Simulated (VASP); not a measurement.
# LiH3O2 (C2/m) in VASP: single point with PBE

Aim: the single point of LiH3O2 with PBE.

Everything below comes from runs of VASP 6.6.1. Logs are shortened: lines on timing, memory, paths and dates and some standing lists are left out, and cuts for length are marked.

### 1 The undisturbed crystal

Symmetry: C2/m, No. 12, monoclinic system. Conventional cell: a = 7.370 Å, b = 8.260 Å, c = 3.190 Å, α = 90.00°, β = 110.30°, γ = 90.00°. Li (site symmetry 2) has 4 O at 1.96 to 1.97 Å as nearest neighbours. H (site symmetry 1) is surrounded by 1 O at 1.07 Å. Around H (site symmetry m) lie 1 O at 0.94 Å. O (site symmetry 2) is surrounded by 2 H at 1.07 Å. O (site symmetry m) is surrounded by 1 H at 0.94 Å.

### 2 Single point, PBE (ions relaxed at fixed cell)

File INCAR:

```
  PREC = Accurate
  ENCUT = 520
  EDIFF = 1E-6
  ISMEAR = -1
  SIGMA = 0.02
  LREAL = F
  LASPH = T
  NELM = 100
  ALGO = Fast
  ISIF = 2
  LWAVE = F
  LCHARG = F
  GGA = PE
  NBANDS = 30
```

File KPOINTS:

```
Automatic mesh
0
Gamma
  4 4 7
```

File POSCAR:

```
LiH3O2
1.0
    3.6850000000     -4.1300000000      0.0000000000
    3.6850000000      4.1300000000      0.0000000000
   -1.1067200000      0.0000000000      2.9918700000
Li H O
2 6 4
Direct
    0.6535089441      0.3464910559      0.5000000000
    0.3464910559      0.6535089441      0.5000000000
    0.9818946142      0.2449855371      0.1397089603
    0.7550144629      0.0181053858      0.8602910397
    0.0181053858      0.7550144629      0.8602910397
    0.2449855371      0.9818946142      0.1397089603
    0.2628713119      0.2628713119      0.6716599482
    0.7371286881      0.7371286881      0.3283400518
    0.7923538395      0.2076461605      0.0000000000
    0.2076461605      0.7923538395      0.0000000000
    0.2841059887      0.2841059887      0.3866391453
    0.7158940113      0.7158940113      0.6133608547
```

Potentials or basis: VASP PAW PBE potentials, release 64 (Li_sv, H, O).

Run with:

```console
$ cat potpaw_PBE.64/Li_sv/POTCAR potpaw_PBE.64/H/POTCAR potpaw_PBE.64/O/POTCAR > POTCAR
$ mpirun -np 1 vasp_std > vasp.out
```

OUTCAR:

```text
PREC = Accurate
   ENCUT = 520
   EDIFF = 1E-6
   ISMEAR = -1
   LREAL = F
   LASPH = T
   NELM = 100
   ISIF = 2
   GGA = PE

 ion  position               nearest neighbor table
   1  0.654  0.346  0.500-   9 1.96   9 1.96  12 1.97  11 1.97   2 2.54
   2  0.346  0.654  0.500-  10 1.96  10 1.96  12 1.97  11 1.97   1 2.54
   3  0.982  0.245  0.140-   9 1.02
   4  0.755  0.018  0.860-   9 1.02
   5  0.018  0.755  0.860-  10 1.02
   6  0.245  0.982  0.140-  10 1.02
   7  0.263  0.263  0.672-  11 0.97
   8  0.737  0.737  0.328-  12 0.97
   9  0.792  0.208  0.000-   3 1.02   4 1.02   1 1.96   1 1.96
  10  0.208  0.792  0.000-   5 1.02   6 1.02   2 1.96   2 1.96
  11  0.284  0.284  0.387-   7 0.97   2 1.97   1 1.97
  12  0.716  0.716  0.613-   8 0.97   2 1.97   1 1.97

  LATTYP: Found a base centered monoclinic cell.
 ALAT       =     7.3700000000
 B/A-ratio  =     1.1207598372
 C/A-ratio  =     0.4328361453
 COS(beta)  =    -0.3469339092

  Lattice vectors:

 A1 = (   3.6850000000,  -4.1300000000,   0.0000000000)
 A2 = (   3.6850000000,   4.1300000000,   0.0000000000)
 A3 = (  -1.1067200000,   0.0000000000,   2.9918700000)

Analysis of symmetry for initial positions (statically):
=====================================================================
 Subroutine PRICEL returns:
 Original cell was already a primitive cell.

 Routine SETGRP: Setting up the symmetry group for a
 base centered monoclinic supercell.

 Subroutine GETGRP returns: Found  4 space group operations
 (whereof  4 operations were pure point group operations)
 out of a pool of  4 trial point group operations.

The static configuration has the point symmetry C_2h.

Analysis of symmetry for dynamics (positions and initial velocities):
=====================================================================
 Subroutine PRICEL returns:
 Original cell was already a primitive cell.

 Routine SETGRP: Setting up the symmetry group for a
 base centered monoclinic supercell.

 Subroutine GETGRP returns: Found  4 space group operations
 (whereof  4 operations were pure point group operations)
 out of a pool of  4 trial point group operations.

The dynamic configuration has the point symmetry C_2h.

[... 126 lines left out ...]
   POTIM  = 0.5000    time-step for ionic-motion
   TEBEG  =    0.0;   TEEND  =   0.0 temperature during run
   PSTRESS=    0.0 pullay stress
   NELECT =      36.0000    total number of electrons
   NUPDOWN=      -1.0000    fix difference up-down
   EMIN   =  10.00;   EMAX   =-10.00  energy-range for DOS
   EFERMI =   0.00;   METHOD = LEGACY
   ISMEAR =    -1;   SIGMA  =   0.02  broadening in eV -4-tet -1-fermi 0-gaus
   EFERMI_NEDOS =   21; number of points for ismear=-14 and -15
   IALGO  =     68    algorithm
   IMIX   =      4    mixing-type and parameters
     AMIX     =   0.40;   BMIX     =  1.00
     AMIX_MAG =   1.60;   BMIX_MAG =  1.00
  volume/ion in A,a.u.               =       7.59        51.21
  Fermi-wavevector in a.u.,A,eV,Ry     =   1.201496  2.270498 19.641263  1.443592
  Thomas-Fermi vector in A             =   2.337303
   LORBIT       =      0    0 simple, 1 ext, 2 COOP (PROOUT), +10 PAW based schemes
   GGA     = PE    functional components
   LHFCALC =     F    Hartree Fock is set to
   AEXX    =    0.0000 exact exchange contribution
   IVDW    =     0    specifies the selected vdW correction
   LEPSILON=     F    determine dielectric tensor
   LRPA    =     F    only Hartree local field effects (RPA)
 non-spin polarized calculation
 RMM-DIIS sequential band-by-band and
  energy-cutoff  :      520.00
  volume of cell :       91.07
 maximum number of plane-waves:      2469
 NGX is ok and might be reduce to    42
   NGX = 21   NGY = 21   NGZ = 11

 number of electron      36.0000011 magnetization

 Free energy of the ion-electron system (eV)
  ---------------------------------------------------
  ext. energy  EPLUGINS =         0.00000000
  ---------------------------------------------------
  free energy    TOTEN  =       -59.72645508 eV

  energy without entropy =      -59.72645508  energy(sigma->0) =      -59.72645508

 E-fermi :  -0.6612     XC(G=0):  -8.5769

 val. band max:       -1.2616548032   @ k =   0.5000   0.5000   0.4286
 cond. band min:       3.6463454796   @ k =   0.0000   0.0000   0.0000
 fundamental gap:      4.9080002828
 Fermi energy:        -0.6611660589

 k-point     1 :       0.0000    0.0000    0.0000
  band No.  band energies     occupation
      1     -43.1815      2.00000
      2     -43.1554      2.00000
      3     -20.0708      2.00000
      4     -19.6511      2.00000
      5     -18.3348      2.00000
      6     -18.1013      2.00000
[... 781 lines left out ...]
     29      12.9207      0.00000
     30      13.2268      0.00000

 [... further k-points ...]

------------------------ aborting loop because EDIFF is reached ----------------------------------------

  FORCE on cell =-STRESS in cart. coord.  units (eV):
  Direction    XX          YY          ZZ          XY          YZ          ZX
  --------------------------------------------------------------------------------------
  -------------------------------------------------------------------------------------
  Total        0.8945697      0.6907919      0.7050467      0.0000000      0.0000000     -0.0307425
  in kB       15.7385421     12.1533933     12.4041849      0.0000000      0.0000000     -0.5408660
  external PRESSURE =      13.4320401 kB  Pullay stress =       0.0000000 kB

 VOLUME and BASIS-vectors are now :
 -----------------------------------------------------------------------------
  energy-cutoff  :      520.00
  volume of cell :       91.07
      direct lattice vectors                 reciprocal lattice vectors
     3.685000000 -4.130000000  0.000000000     0.135685210 -0.121065375  0.050191197
     3.685000000  4.130000000  0.000000000     0.135685210  0.121065375  0.050191197
    -1.106720000  0.000000000  2.991870000     0.000000000  0.000000000  0.334239121

 POSITION                                       TOTAL-FORCE (eV/Angst)
 -----------------------------------------------------------------------------------
      3.13164     -1.26798      1.49594         0.000000     -0.005574      0.000000
      3.13164      1.26798      1.49594         0.000000      0.005574      0.000000
      4.36643     -3.04343      0.41799         0.067331     -0.024785      0.033706
      1.89685     -3.04343      2.57388        -0.067331     -0.024785     -0.033706
      1.89685      3.04343      2.57388        -0.067331      0.024785     -0.033706
      4.36643      3.04343      0.41799         0.067331      0.024785      0.033706
      1.19402      0.00000      2.00952        -0.053424      0.000000      0.106967
      5.06926      0.00000      0.98235         0.053424      0.000000     -0.106967
      3.68500     -2.41484      0.00000         0.000000      0.032856      0.000000
      3.68500      2.41484      0.00000         0.000000     -0.032856      0.000000
      1.66596      0.00000      1.15677         0.011932      0.000000     -0.107133
      4.59732      0.00000      1.83510        -0.011932      0.000000      0.107133
 -----------------------------------------------------------------------------------
    total drift:                               -0.000000     -0.000000     -0.000000

  FREE ENERGIE OF THE ION-ELECTRON SYSTEM (eV)
  ---------------------------------------------------
  free  energy   TOTEN  =       -59.7264550825 eV

  energy  without entropy=      -59.7264550825  energy(sigma->0) =      -59.72645508
```

OSZICAR:

```text
N       E                     dE             d eps       ncg     rms          rms(c)
DAV:   1     0.211842725055E+03    0.21184E+03   -0.17878E+04  2220   0.120E+03
DAV:   2    -0.438873234630E+02   -0.25573E+03   -0.24452E+03  2590   0.296E+02
DAV:   3    -0.647964512270E+02   -0.20909E+02   -0.20795E+02  3330   0.767E+01
[... 13 lines left out ...]
RMM:  17    -0.597264409884E+02   -0.20619E-04   -0.16260E-04  4055   0.532E-02    0.445E-03
RMM:  18    -0.597264486686E+02   -0.76802E-05   -0.68037E-05  4018   0.360E-02    0.966E-04
RMM:  19    -0.597264525437E+02   -0.38750E-05   -0.32761E-05  3834   0.245E-02    0.522E-04
RMM:  20    -0.597264543440E+02   -0.18004E-05   -0.13399E-05  3450   0.168E-02    0.419E-04
RMM:  21    -0.597264550825E+02   -0.73843E-06   -0.62923E-06  3210   0.129E-02
   1 F= -.59726455E+02 E0= -.59726455E+02  d E =-.326586E-14
```

stdout:

```text
POSCAR found type information on POSCAR LiH O
 POSCAR found :  3 types and      12 ions
 scaLAPACK will be used
 LDA part: xc-table for (Slater+PW92), standard interpolation
 POSCAR, INCAR and KPOINTS ok, starting setup
 FFT: planning ... GRIDC
 FFT: planning ... GRID_SOFT
 FFT: planning ... GRID
 WAVECAR not read
 entering main loop
WARNING in EDDRMM: call to ZHEGV failed, returncode =   8  4     23
WARNING in EDDRMM: call to ZHEGV failed, returncode =   6  3     12
```

It took 2.2 min on 1 thread of Intel Xeon Platinum 8488C (Sapphire Rapids), shared host; peak memory 0.23 GiB.

What came out:

```yaml
Free_energy: -59.7265 eV
Largest_force: 0.120 eV/Å
Band_gap_on_the_k_mesh: 4.91 eV, indirect (least direct gap 5.07 eV)
```

Forces on the atoms (eV/Å):
```
Li   0.000 -0.006  0.000
Li   0.000  0.006  0.000
H    0.067 -0.025  0.034
H   -0.067 -0.025 -0.034
H   -0.067  0.025 -0.034
H    0.067  0.025  0.034
H   -0.053  0.000  0.107
H    0.053  0.000 -0.107
O    0.000  0.033  0.000
O    0.000 -0.033  0.000
O    0.012  0.000 -0.107
O   -0.012  0.000  0.107
```

Caveat: the cutoff is under 1.25 times the usual one of these potentials, so pressure, stress and relaxed cells hold a basis-set (Pulay) error; an odd mesh through Γ misses points on the zone boundary, where band edges often lie.
